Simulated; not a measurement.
## InP: Ni on an In site

Level of theory: DFT PBE, scalar-relativistic, plane waves, PAW. Run with 420 eV cutoff, 2×2×2 k-mesh, shifted by half a step, Gaussian smearing of 0.02 eV, collinear spin.

Host crystal, relaxed:

```cif
data_structure
_symmetry_space_group_name_H-M 'P 1'
_symmetry_Int_Tables_number 1
_cell_length_a 4.2142
_cell_length_b 4.2142
_cell_length_c 4.2142
_cell_angle_alpha 60.000
_cell_angle_beta 60.000
_cell_angle_gamma 60.000
_cell_volume 52.92
loop_
_atom_site_label
_atom_site_type_symbol
_atom_site_fract_x
_atom_site_fract_y
_atom_site_fract_z
_atom_site_occupancy
In1 In 0.00000 0.00000 0.00000 1
P1 P 0.25000 0.25000 0.25000 1
```

Supercell of 32 atoms, rows in host cell vectors: 1 1 -3; -3 1 1; 1 1 1. Atoms relax at the host's cell, keeping the symmetry that the supercell leaves at the site. The cell is small, so energies carry finite-size errors of tenths of an eV. The host's Kohn–Sham gap is 0.44 eV.

Defect: Ni on an In site, charge +1.

Command:

```bash
dft run input.yaml --threads 4 --pin off --max-ram 6144MiB --backend cpu --events-out ev --progress --plain --runs-dir out
```

The input:

```yaml
crystal:
  lattice:
    - [-5.9597880294, -5.9597880294, 5.9597880294]
    - [5.9597880294, -5.9597880294, -5.9597880294]
    - [5.9597880294, 5.9597880294, 5.9597880294]
  atoms:
    - { symbol: Ni, position: [0.25, 0.5, 0.25], spin: 2.0 }
    - { symbol: In, position: [0.0047110528, 0.5, 0.4964254214] }
    - { symbol: In, position: [0.4964254214, 0.2547110528, 0.25] }
    - { symbol: In, position: [0.25, 0.2547110528, 0.4964254214] }
    - { symbol: In, position: [0.0035745786, 0.2535745786, 0.7582856314] }
    - { symbol: In, position: [0.75, 0.5, 0.75] }
    - { symbol: In, position: [0.4964254214, 0.5, 0.0047110528] }
    - { symbol: In, position: [1.0047110528, 0.7464254214, 0.25] }
    - { symbol: In, position: [0.75, 0.0, 0.25] }
    - { symbol: In, position: [0.4952889472, -0.0082856314, 0.4952889472] }
    - { symbol: In, position: [0.25, 0.0, 0.75] }
    - { symbol: In, position: [0.0035745786, 0.0082856314, 0.0035745786] }
    - { symbol: In, position: [0.7582856314, 0.2535745786, 0.0035745786] }
    - { symbol: In, position: [0.7417143686, 0.7452889472, 0.4952889472] }
    - { symbol: In, position: [0.4952889472, 0.7452889472, 0.7417143686] }
    - { symbol: In, position: [0.25, 0.7464254214, 0.0047110528] }
    - { symbol: P, position: [0.25, 0.7232336786, 0.25] }
    - { symbol: P, position: [-0.0025742344, 0.7488582836, 0.4988582836] }
    - { symbol: P, position: [0.4732336786, 0.5, 0.25] }
    - { symbol: P, position: [0.25, 0.5, 0.4732336786] }
    - { symbol: P, position: [0.0011417164, 0.5, 0.748567482] }
    - { symbol: P, position: [0.751432518, 0.7525742344, 0.751432518] }
    - { symbol: P, position: [0.4988582836, 0.7488582836, -0.0025742344] }
    - { symbol: P, position: [0.0011417164, -0.001432518, 0.25] }
    - { symbol: P, position: [0.748567482, 0.2511417164, 0.25] }
    - { symbol: P, position: [0.4988582836, 0.2474257656, 0.4988582836] }
    - { symbol: P, position: [0.25, 0.2511417164, 0.748567482] }
    - { symbol: P, position: [0.0267663214, 0.2767663214, 0.0267663214] }
    - { symbol: P, position: [0.748567482, 0.5, 0.0011417164] }
    - { symbol: P, position: [0.751432518, 0.001432518, 0.5025742344] }
    - { symbol: P, position: [0.5025742344, 0.001432518, 0.751432518] }
    - { symbol: P, position: [0.25, -0.001432518, 0.0011417164] }
  host:
    lattice:
      - [0.0, 2.9798940147, 2.9798940147]
      - [2.9798940147, 0.0, 2.9798940147]
      - [2.9798940147, 2.9798940147, 0.0]
    atoms:
      - { symbol: In, position: [0.0, 0.0, 0.0] }
      - { symbol: P, position: [0.25, 0.25, 0.25] }
total_charge: 1
basis:
  ecutwfc: 420
  xc_grid: 2
kpoints:
  mp_grid: { grid: [2, 2, 2], shift: [0.5, 0.5, 0.5] }
hamiltonian:
  xc: pbe
scf:
  occupations: { method: gaussian, width: 0.02 }
output:
  forces: true
  stress: false
  eigenvalues: true
  populations: true
  charged_corrections:
    defect_position: [0.25, 0.5, 0.25]
    epsilon: [[15.0794, 0.0, 0.0], [0.0, 15.0794, 0.0], [0.0, 0.0, 15.0794]]
magnetization:
  spin_polarized: true
relax:
  adjacent_minimum: "off"
  f_tol: 0.025
  max_steps: 45
```

From the output:

```
Warning: RAYON_NUM_THREADS=4 ignored (pool sized by the plan → 4); use --threads N
Crystal: 32 atoms, lattice volume = 846.745 Å³
Basis set: ecut = 420 eV, 16487 PW (Γ), exchange–correlation on 144×144×144 points (8 copies of the dense FFT grid, shifted against one another)
Bands: 179, of which v1, the nominal top of the filled ones, is band 146 counted from 1 (145 counted from 0)
Symmetry: 24 space group operations
Space group: I-43m (ITA 217), of the structure as read, at distance tolerance 9.5e-5 Å
k-points: 2 of 8 (time reversal used)
relax step   1: F+E_penalty+E_count = -101910.37367266 eV  Δ(F+E_penalty+E_count) = +0.000e0 eV  max|allowed force component| = 1.410e-1 eV/Å  Δτ_max = 0.0000 Å
relax step   2: F+E_penalty+E_count = -101910.39332147 eV  Δ(F+E_penalty+E_count) = -1.965e-2 eV  max|allowed force component| = 5.017e-2 eV/Å  Δτ_max = 0.0289 Å
relax step   3: F+E_penalty+E_count = -101910.39867579 eV  Δ(F+E_penalty+E_count) = -5.354e-3 eV  max|allowed force component| = 8.248e-3 eV/Å  Δτ_max = 0.0131 Å
SCF converged after 9 iterations
Free energy (F): -101910.398676 eV
E sigma→0 (E₀):  -101910.395988 eV
Fermi energy:    6.074900 eV
```

The relaxation gained 0.03 eV in 3 steps. The run took roughly 2.9 core-minutes.